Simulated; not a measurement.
# HgO under changes of volume

One of the cells (18.037 Å³/atom); the others are scaled copies at fixed shape and fractional positions:

```
CELL_PARAMETERS angstrom
3.74731 0.00000 0.00000
-1.87365 3.24526 0.00000
0.00000 0.00000 8.89903
ATOMIC_POSITIONS crystal
Hg 0.00000 0.23467 0.33333
Hg 0.23467 0.00000 0.66667
Hg 0.76533 0.76533 0.00000
O 0.00000 0.55507 0.83333
O 0.55507 0.00000 0.16667
O 0.44493 0.44493 0.50000
```

The cell comes from a database or a generator and needn't be the stable form of this composition.

| Property | Result |
| --- | --- |
| Program | unnamed code |
| Functional | PBE |
| Potentials or basis | built-in PAW |
| Cutoff | 420 eV (not typed: the program's choice for these potentials) |
| k mesh | 8 × 8 × 3 |
| Occupations | fermi-dirac, width 0.05 eV |
| Spin | no spin polarisation |

```csv
volume (Å³/atom),energy over the lowest point (meV/atom),pressure (GPa),gap on the mesh (eV),largest force (eV/Å)
16.955,?,?,?,?
17.315,2.26,2.0,1.43,0.044
17.676,0.00,0.1,1.37,0.152
18.037,1.65,-1.5,1.30,0.329
18.398,6.77,-3.0,1.24,0.490
18.758,15.01,-4.3,1.18,0.638
19.119,25.89,-5.4,1.13,0.774
```

Problem. What does the run at 16.955 Å³/atom give?

Solution. Energy over the lowest point 8.98 meV/atom; pressure 4.1 GPa; gap on the mesh 1.50 eV; largest force 0.249 eV/Å.

Worked out: A Birch-Murnaghan fit of order 3 (a polynomial in V^(-2/3)) to the other rows has its minimum at 17.70 Å³/atom with B0 = V·E''(V) = 85 GPa and B' = 5.1 at fixed shape and positions, which overstates the stiffness. It gives 8.98 meV/atom at 16.955 Å³/atom, against the run's 8.98, and -dE/dV = 4.1 GPa, against 4.1. A straight line through the other rows of the gap, of slope -3.07 eV per unit of ln V, extrapolates to 1.49 eV, against the run's 1.50.

Energies are extrapolated to zero smearing.

Caveats: odd divisions of the mesh miss points on the zone boundary, where band edges often lie, so the gap on the mesh can be too wide; spin-orbit coupling is left out, which moves the levels of the heavy elements.

A mesh can miss the band edges.

Time and hardware: 7 timed runs behind this (PBE single point; inputs of 6 atoms) took 5 to 7.5 s of wall time each (median 5.5 s), on 2 threads of Arm Neoverse V1. Launch command: `dft run input.yaml --threads 2 --pin off --max-ram 5120MiB --backend cpu --events-out ev --progress --plain --runs-dir out`. The hosts were shared with other jobs. The program was a development build.
